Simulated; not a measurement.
The system is BaGe2Rh2.

```xyz
5
Lattice="-2.0925 2.0925 6.1643 2.0925 -2.0925 6.1643 2.0925 2.0925 -6.1643" Properties=species:S:1:pos:R:3 pbc="T T T"
Ba    0.0000    0.0000    0.0000
Rh    2.0925    0.0000    3.0821
Rh    0.0000    2.0925    3.0821
Ge    0.0000    0.0000    4.3216
Ge    0.0000    0.0000    8.0069
```

The cell comes from a database or a generator and needn't be the stable form of this composition.

| Item | Value |
| --- | --- |
| Program | unnamed code |
| Task | single point |
| Functional | PBE |
| Potentials or basis | built-in PAW |
| Cutoff | 420 eV (not typed: the program's choice for these potentials) |
| k mesh | 9 × 9 × 9 |
| Occupations | fermi-dirac, width 0.05 eV |
| Spin | no spin polarisation |

On this cell: pressure 1.8 GPa; largest force 0.430 eV/Å; band gap on the k mesh none (metal or under the smearing width).

The same run follows on a disturbed copy (atoms moved at random, drawn with an rms of 0.05 Å):

```
Ba Rh Ge
1.0
    -2.09247    2.09247    6.16425
     2.09247   -2.09247    6.16425
     2.09247    2.09247   -6.16425
Ba Rh Ge
1 2 2
Cartesian
  -0.0323 0.0001 -0.0079
  2.1143 -0.0169 3.0508
  -0.0163 2.0404 3.1479
  -0.0021 -0.0868 4.3783
  0.0056 0.0302 8.0270
```

Question: What changes?

Answer: The energy (extrapolated to zero smearing) moves by +10.1 meV/atom; pressure 1.4 GPa; largest force 0.731 eV/Å; band gap on the k mesh none (metal or under the smearing width).

Forces in eV/Å, atoms in the order of the input:
```
Ba   0.091 -0.088  0.118
Rh  -0.365  0.293  0.551
Rh   0.350 -0.120 -0.300
Ge   0.122  0.472  0.060
Ge  -0.198 -0.558 -0.429
```

Stress tensor (GPa, compression positive):
```
0.69 0.00 0.58
0.00 3.11 1.14
0.58 1.14 0.46
```

Run times: of two timed runs behind this (PBE single point; inputs of 5 atoms), the shorter took 12 s of wall time and the longer 1.7 min, on 2 threads of Arm Neoverse V1. Launch command: `dft run input.yaml --threads 2 --pin off --max-ram 5120MiB --backend cpu --events-out ev --progress --plain --runs-dir out`. The hosts were shared, so the times are rough. The program was a development build.
